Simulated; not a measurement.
The geometry is COD entry 1537856, unchecked; take it as a test cell.

HfRh$_{3}$: DFT, PBEsol, all-electron PAW with datasets made for the crystal, scalar-relativistic.

Command: `dft run input.yaml --threads 1 --pin off --max-ram 4096MiB --backend cpu --events-out ev --progress --plain --runs-dir out` The run took 74 s on 1 thread of Arm Neoverse V1 (shared host), peak memory 0.88 GiB.

```yaml
crystal:
  lattice:
    - [3.911, 0.0, 0.0]
    - [0.0, 3.911, 0.0]
    - [0.0, 0.0, 3.911]
  atoms:
    - { symbol: Hf, position: [0.0, 0.0, 0.0] }
    - { symbol: Rh, position: [0.0, 0.5, 0.5] }
    - { symbol: Rh, position: [0.5, 0.0, 0.5] }
    - { symbol: Rh, position: [0.5, 0.5, 0.0] }
kpoints:
  mp_grid: { grid: [9, 9, 9] }
  band_path:
    path:
      - [0.0, 0.0, 0.0]
      - [0.0, 0.5, 0.0]
      - [0.5, 0.5, 0.0]
      - [0.0, 0.0, 0.0]
      - [0.5, 0.5, 0.5]
      - [0.0, 0.5, 0.0]
      - [0.5, 0.5, 0.5]
      - [0.5, 0.5, 0.0]
    npoints: 8
scf:
  occupations: { method: fermi_dirac, width: 0.05 }
hamiltonian:
  xc: pbesol
  pseudopotentials: { kind: all_electron, datasets: crystal }
output:
  forces: true
  stress: true
  eigenvalues: true
  efg: { contact_densities: true }
```

Output:

```
hamiltonian.pseudopotentials.datasets: crystal makes datasets for this crystal and solves the spheres of its atoms anew in each pass: cutoff 400.0 eV, the density's 1600.0 eV; for an error of 0.50 meV an atom under PBE, 2.0 meV for the cell; an energy difference from a run of another recipe may be off by several times the error for the cell, under r2SCAN by more, where some 0.1 meV an atom stays at smaller errors; Rh in spheres of 1.376 Å, 17 of its electrons in bands; Hf in spheres of 1.376 Å, 26 of its electrons in bands
band count auto-derived: 48 (N_el = 77.0; filled up to band 39; 47 by the electrons, moments and atoms)
Rh, Hf: output.efg is read without spin–orbit coupling, which moves field gradients at and beside such atoms by some per cent and up to a factor of two; PAW files take it under magnetization.noncollinear and magnetization.spin_orbit
Engine: dft
Pseudopotentials: kind: all_electron
Pseudopotential: Hf, paw, valence charge 26, recommended cutoff 400 eV (normal), Koelling and Harmon's equation, gaussian nucleus
Pseudopotential: Rh, paw, valence charge 17, recommended cutoff 400 eV (normal), Koelling and Harmon's equation, gaussian nucleus
Functional definition: PBEsol
  exchange = pbesol_x
  correlation = pbesol_c
Crystal: 4 atoms, lattice volume = 59.822 Å³
Basis set: ecut = 400 eV, 1045 PW (Γ), exchange–correlation on 54×54×54 points (8 copies of the dense FFT grid, shifted against one another)
Bands: 48, of which v1, the nominal top of the filled ones, is band 39 counted from 1 (38 counted from 0)
Symmetry: 48 space group operations
Space group: Pm-3m (ITA 221), of the structure as read, at distance tolerance 3.9e-5 Å
k-points: 35 of 729
Non-local potential: Hf, projectors of the file, l = 0: 2, l = 1: 2, l = 2: 1, l = 3: 2
Non-local potential: Rh, projectors of the file, l = 0: 2, l = 1: 2, l = 2: 2
PAW form: soft (Blöchl's): semilocal exchange-correlation on the pseudo side does not see the compensation charge
PAW one-centre angular grid: Hf, 590 points (default); XC on its mesh's 1825 points in the sphere
PAW one-centre angular grid: Rh, 590 points (default); XC on its mesh's 1879 points in the sphere
Initial density: superposition of atomic densities (neutral atoms: chi_scale 0, normalization atom)
Initial wavefunctions: pseudopotential atomic-orbital guess
Functional: x = pbesol(κ = 0.804, μ = 0.12345679012345678), c = pbesol(β = 0.046)
iter 1 solved again at ethr=1.41e-2 eV; its pass at ethr=1.00e-1 eV (dr2=1.09e1 eV) is discarded
SCF iter   1: F=—  HF=-800501.641433 eV  |F-HF|=—  |Δ(HF+E_count)|=         —  Δρ=1.33e-1  dr2=1.18e1  ethr=1.41e-2  ⟨swp⟩=2.0  Hψ=8034  notcnv=0
preconditioner: auto → Kerker (q_TF=auto, 2.846 Å⁻¹)  [metal: Δε(μ)=0.010 eV  Ē_g=12.791 eV  σ=0.050 eV  W_gap=0.05  n_scr=26 (ndim 8)  ℏωp=34.3 eV  f_vac=0.000  D(μ)=3.39/eV (n_scr^D=26)]
iter 2 solved again at ethr=1.04e-3 eV; its pass at ethr=1.41e-2 eV (dr2=7.99e-1 eV) is discarded
SCF iter   2: F=—  HF=-800499.647335 eV  |F-HF|=—  |Δ(HF+E_count)|=    1.99e0  Δρ=3.76e-2  dr2=7.91e-1  ethr=1.04e-3  ⟨swp⟩=2.9  Hψ=6799  notcnv=0
SCF iter   3: F=—  HF=-800499.353306 eV  |F-HF|=—  |Δ(HF+E_count)|=   2.94e-1  Δρ=2.03e-2  dr2=2.40e-1  ethr=1.03e-3  ⟨swp⟩=2.4  Hψ=3383  notcnv=0
SCF iter   4: F=—  HF=-800499.358699 eV  |F-HF|=—  |Δ(HF+E_count)|=   5.39e-3  Δρ=1.15e-2  dr2=1.47e-1  ethr=3.12e-4  ⟨swp⟩=3.0  Hψ=4212  notcnv=0
SCF iter   5: F=—  HF=-800499.376831 eV  |F-HF|=—  |Δ(HF+E_count)|=   1.81e-2  Δρ=9.26e-3  dr2=8.50e-2  ethr=1.91e-4  ⟨swp⟩=2.9  Hψ=3401  notcnv=0
SCF iter   6: F=—  HF=-800499.375375 eV  |F-HF|=—  |Δ(HF+E_count)|=   1.46e-3  Δρ=2.25e-3  dr2=2.73e-3  ethr=1.10e-4  ⟨swp⟩=3.0  Hψ=3428  notcnv=0
SCF iter   7: F=—  HF=-800499.378055 eV  |F-HF|=—  |Δ(HF+E_count)|=   2.68e-3  Δρ=7.59e-4  dr2=3.29e-4  ethr=3.54e-6  ⟨swp⟩=2.1  Hψ=3506  notcnv=0
SCF iter   8: F=—  HF=-800499.377843 eV  |F-HF|=—  |Δ(HF+E_count)|=   2.12e-4  Δρ=2.60e-4  dr2=2.15e-5  ethr=4.28e-7  ⟨swp⟩=3.0  Hψ=3423  notcnv=0
SCF iter   9: F=—  HF=-800499.377725 eV  |F-HF|=—  |Δ(HF+E_count)|=   1.18e-4  Δρ=1.41e-4  dr2=1.70e-5  ethr=2.79e-8  ⟨swp⟩=3.1  Hψ=3918  notcnv=0
SCF iter  10: F=—  HF=-800499.377763 eV  |F-HF|=—  |Δ(HF+E_count)|=   3.83e-5  Δρ=1.87e-5  dr2=3.20e-7  ethr=2.21e-8  ⟨swp⟩=2.2  Hψ=3048  notcnv=0
SCF iter  11: F=-800499.377763 eV  HF=-800499.377763 eV  |F-HF|=2.68e-8  |Δ(HF+E_count)|=   2.74e-8  Δρ=5.84e-6  dr2=2.76e-8  ethr=4.16e-10  ⟨swp⟩=3.0  Hψ=3529  notcnv=0
SCF 1 converged in 11 iterations: F = -800499.377766 eV  dr2 = 2.76e-8
  Residual-converged pass: ⟨swp⟩=3.3  Hψ=3345  notcnv=0  max |occ|·‖R‖ = 6.5e-6 eV (tolerance 6.7e-6 eV)  dr2=2.73e-8  dr2_onsite=2.29e-8  max |Δocc| = 1.1e-9
  greatest PAW one-centre occupation: 1.006 electrons in one spin orbital (limit 2), on the Rh atom at site 3 (counted from 0), in its partial waves of l = 0
NSCF: frozen V_eff on 57 k-points
SCF converged after 11 iterations
Free energy (F): -800499.377766 eV
Harris-Foulkes:  -800499.377766 eV  (|F-HF|=2.68e-8)
Internal energy: -800499.348199 eV  (E = F + TS)
E sigma→0 (E₀):  -800499.362982 eV
Entropy (-TS):   -0.029567 eV (-7.392 meV/atom)
Past the cutoff: the bands carry plane waves up to 1.75 times it, of which those up to 1.5 times it add -0.000196 eV an atom, each by itself; the spheres take 0.000234 eV an atom off the energy for waves past 1.75 times it
By the cutoff:   a pressure is off by up to 0.007 GPa (1.2 times the spheres' own share and the shells' term, over an atom's volume, and 0.004 GPa: a bound that held against runs at twice the plane waves)
Past the cutoffs: a stress includes 0.0024 GPa for waves and charges beyond them, in addition to the slope of what the spheres take
In the spheres:  the bands' charges fall short by 1.8e-6 e at most (sound up to 1e-3)
Fermi energy:    24.023130 eV
--- Per-component energies (eV) ---
  The terms above E_closure are by the made datasets' own strengths, without shells solved beside the bands.
--- Forces (eV/Å), atoms counted from 1 ---
  atom   1  Hf    -0.00000000    -0.00000000    -0.00000000
  atom   2  Rh    -0.00000000    -0.00000000     0.00000000
  atom   3  Rh    -0.00000000     0.00000000     0.00000000
  atom   4  Rh    -0.00000000     0.00000000     0.00000000
  max |Σ_I F_I| component: 3.19e-28 eV/Å
--- Stress (GPa, compression-positive) ---
       -2.982491       0.000000      -0.000000
        0.000000      -2.982491       0.000000
        0.000000       0.000000      -2.982491
  P = ⅓ Tr σ = -2.9825 GPa (-29.825 kbar)
--- PAW observables at the nuclei: V_zz in 10²¹ V/m², potentials from the cell's mean, atoms counted from 1 ---
  atom   1  Hf V_zz =    +0.000000   η = 0.0000   by run symmetry: forbidden
            electrostatic potential = -14185.321435 V   contact ρ = 7515636.454317 e/Å³
  atom   2  Rh V_zz =    -3.604647   η = -0.0000   by run symmetry: allowed
            electrostatic potential = -7027.818418 V   contact ρ = 788708.049740 e/Å³
  atom   3  Rh V_zz =    -3.604647   η = 0.0000   by run symmetry: allowed
            electrostatic potential = -7027.818418 V   contact ρ = 788708.049742 e/Å³
  atom   4  Rh V_zz =    -3.604647   η = -0.0000   by run symmetry: allowed
            electrostatic potential = -7027.818418 V   contact ρ = 788708.049743 e/Å³
--- Band table (eV; the first three rows and the last of 35) ---
  k-point 0: bands = ["-54.1363", "-54.0562", "-54.0562", "-37.3218", "-22.2083", "-22.2083", "-22.2083", "-21.9904", "-21.9904", "-21.9904", "-21.8208", "-21.8208", "-21.8208", "-6.0179", "-6.0179", "-6.0179", "12.7244", "12.7244", "12.7244", "12.7291", "12.7291", "12.7291", "12.7340", "16.4403", "18.5389", "18.5389", "18.6850", "19.0796", "19.0796", "19.0796", "21.9591", "21.9591", "21.9591", "23.7980", "23.7980", "24.6866", "25.1624", "25.1624", "25.1624", "27.7054", "27.7054", "27.7054", "28.2743"]
  k-point 1: bands = ["-54.1342", "-54.0583", "-54.0562", "-37.3218", "-22.2016", "-22.2016", "-22.1973", "-21.9924", "-21.9924", "-21.9911", "-21.8324", "-21.8255", "-21.8255", "-6.0280", "-6.0198", "-6.0198", "12.7231", "12.7239", "12.7239", "12.7271", "12.7291", "12.7291", "12.7332", "16.6130", "18.6421", "18.6640", "18.7844", "19.1468", "19.1881", "19.1881", "21.8580", "22.0271", "22.0271", "23.6815", "23.8158", "24.5653", "24.7071", "24.7071", "25.1628", "26.8064", "27.6596", "27.6596", "28.1375"]
  k-point 2: bands = ["-54.1281", "-54.0644", "-54.0561", "-37.3220", "-22.1830", "-22.1830", "-22.1659", "-21.9988", "-21.9988", "-21.9928", "-21.8653", "-21.8377", "-21.8377", "-6.0533", "-6.0245", "-6.0245", "12.7198", "12.7221", "12.7228", "12.7228", "12.7290", "12.7290", "12.7312", "17.1086", "18.8945", "19.0170", "19.0780", "19.3418", "19.5084", "19.5084", "21.5779", "22.2046", "22.2046", "23.3609", "23.7804", "23.7804", "23.8420", "24.2277", "25.1638", "25.3467", "27.2129", "27.2129", "27.8007"]
  k-point 34: bands = ["-54.0841", "-54.0817", "-54.0817", "-37.3199", "-22.2886", "-22.1913", "-22.1910", "-22.1910", "-21.8656", "-21.8656", "-21.8636", "-21.8210", "-21.8210", "-6.0556", "-6.0521", "-6.0521", "12.7234", "12.7234", "12.7235", "12.7275", "12.7275", "12.7285", "12.7296", "18.6958", "18.8310", "18.8773", "18.8773", "21.2971", "21.2971", "21.4085", "21.8996", "22.0510", "22.0510", "22.4039", "22.4039", "24.2003", "24.2003", "24.4170", "24.7653", "25.1662", "25.8307", "25.8307", "27.5734"]
```

Spin polarisation is left out, and whether a magnetic state lies lower isn't shown here.
